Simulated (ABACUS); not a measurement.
## SnO2 (Cassiterite): equation of state with PBE

SnO2 (Cassiterite):

```xyz
6
Lattice="4.7380 0.0000 0.0000 0.0000 4.7380 0.0000 0.0000 0.0000 3.1865" Properties=species:S:1:pos:R:3 pbc="T T T"
Sn    2.3690    2.3690    1.5933
Sn    0.0000    0.0000    0.0000
O     3.8240    0.9140    1.5933
O     3.2830    3.2830    0.0000
O     0.9140    3.8240    1.5933
O     1.4550    1.4550    0.0000
```

| Property | Result |
| --- | --- |
| Program | ABACUS 3.10.1 |
| Task | equation of state |
| Functional | PBE |
| Potentials or basis | PseudoDojo NC SR 0.4.1 PBE standard |
| Cutoff | 1143 eV |
| Density cutoff | 4572 eV |
| Basis | plane waves |
| k mesh | 6 × 6 × 8 |
| Occupations | fermi-dirac, width 0.05 eV |
| Spin | no spin polarisation |
| Radial cutoff of the potentials (pseudo_rcut) | 10 bohr |
| SCF threshold on the density | 1e-08 |
| Max SCF steps | 100 |
| Eigensolver | dav |
| Mixing | broyden |
| Mixing share | 0.7 |
| Symmetry key | 1 |
| Bands | 32 |

```yaml
Equilibrium_volume: "12.65 Å³/atom (rough: see the caveat)"
Bulk_modulus_at_fixed_shape_and_positions: 181 GPa (rough)
```

Energy against volume, from the lowest point:
```
volume (Å³/atom)  energy (meV/atom)
          11.207             117.87
          11.445              78.95
          11.684              48.88
          11.922              26.73
          12.161              11.69
          12.399               3.00
          12.637               0.00
```

All runs of the series together: 4.5 min on 4 threads of Intel(R) Xeon(R) Platinum 8488C (Sapphire Rapids), on a shared host.

Caveat: the minimum lies near or beyond the end of the volumes run; the cell was scaled at fixed shape and fractional positions, which overstates the stiffness of a crystal with free parameters, most of all of layers and chains.
